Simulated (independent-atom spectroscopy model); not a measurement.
Calculated core-loss signals from Born partial cross sections, each subshell integrated from its own tabulated edge; fine structure, white lines and giant resonances are missing. Listed are K, p, d and f edges from 35 to 3200 eV; where a pair is split by more than 0.35 of the window only the lower edge is given, and overlap of windows is ignored. Conditions: 100 keV beam, collection semi-angle 50 mrad, window 50 eV.

Question: Every element of the compound shows at least one peak. Which elements are present, and in what ratio?

```tsv
edge (eV)	relative intensity
72	100.0
134	7.2
270	1.0
1559	0.10
1940	0.032
```

In this model the signal per atom, relative to the largest, is 1.00 for the peak at 72, 0.287 for the peak at 134.

Answer: SrAl₄. Assignments: 72 Al L2,3, 134 Sr M4,5, 270 Sr M2,3, 1559 Al K, 1940 Sr L3. Intensity over signal per atom gives Al 100.0/1.00 ≈ 100, Sr 7.2/0.287 ≈ 25, in the ratio 4 : 1.
